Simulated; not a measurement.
Epitaxial strain in HfN: moduli and critical thickness

Theory: DFT PBEsol, scalar-relativistic, plane waves, PAW. Settings: 420 eV cutoff, 18×18×10 k-mesh, Gaussian smearing of 0.10 eV, no spin polarisation.

Starting point, cell and atoms relaxed:

```
Hf N
1.0
     3.12771    0.00000    0.00000
    -1.56385    2.70867    0.00000
     0.00000    0.00000    5.39094
Hf N
2 2
Direct
  0.66667 0.33333 0.75000
  0.33333 0.66667 0.25000
  0.00000 0.00000 0.00000
  0.00000 0.00000 0.50000
```

The a-b plane is strained alike in both directions, as on a substrate, while c and the atoms relax within the symmetry that the strain leaves. Stress is positive in compression; energies are free energies at the smearing used, per atom. In a metal the modulus and the response of c depend on the k mesh and the smearing, and in simple metals such as Al they can be off by tens of per cent.

Spin–orbit coupling is left out, which can shift energies with elements as heavy as these.

```
strain (%) c (Å)  σ in plane (GPa)  ΔE (meV/atom)
      -6.0  5.5853             43.81         175.80
      -4.0  5.5100             28.09          76.17
      -2.0  5.4469             13.27          18.28
      +0.0  5.3909             -0.13           0.00
      +2.0  5.3446            -12.11          17.87
      +4.0  5.3076            -22.83          68.89
      +6.0  5.2778            -32.03         149.91
```

Problem. Get the biaxial modulus twice, from the stresses and from the energies of the innermost pair.

Solution. From stress: M = −Δσ/Δε = (13.27 − (-12.11)) / 0.040 = 634 GPa. Two in-plane directions each store σε/2, so the energy density is Mε²: M = (mean ΔE)/(V ε²) = 18.08 meV / (11.418 Å³ × 0.020²) × 0.16022 GPa Å³/meV = 634 GPa. The two agree.

Problem. How well does Mε², with M from the stresses, predict the outermost points?

Solution. 162.8 meV predicted against 175.8 computed at -6.0 %; 162.8 meV predicted against 149.9 computed at +6.0 %. Compression costs more than stretching, the usual sign of bonds that stiffen as they shorten.

Problem. How does c respond, and up to what thickness can a film with 1 % or 2 % misfit stay coherent on a thick substrate?

Solution. c answers with ε_c = −0.47 ε. In an isotropic solid that ratio is 2ν/(1 − ν), so ν = r/(2 + r) = 0.19. A film of thickness h stores Mε²h per area, 63.4 mJ/m² per nm at 1 %. The Matthews–Blakeslee balance for pure edge misfit dislocations, h = b/(8πf(1 + ν)) × (ln(h/b) + 1), with b taken as the in-plane vector a = 3.13 Å, solved by iteration, gives 3.6 nm at f = 1 % and 1.2 nm at 2 %. This is an isotropic estimate in which the moduli cancel; the real Burgers vector, glide system, anisotropy and slow kinetics can shift it by a factor of a few, mostly upward.

This form isn't the usual stable structure of the compound.

Wall time of the runs with 4 atoms in the input, where recorded: PBEsol single point, 19 s on one thread of Arm Neoverse V2; PBEsol cell relaxation (6 runs), 60 s to 3.1 min each on one thread of Intel Xeon Platinum 8259CL (Skylake/Cascade Lake). Launch command: `dft run input.yaml --threads 1 --pin off --max-ram 2560MiB --backend cpu --events-out ev --progress --plain --runs-dir out`. The times give a sense of scale, and aren't a controlled comparison. The hosts were shared with other jobs. The program was a development build.
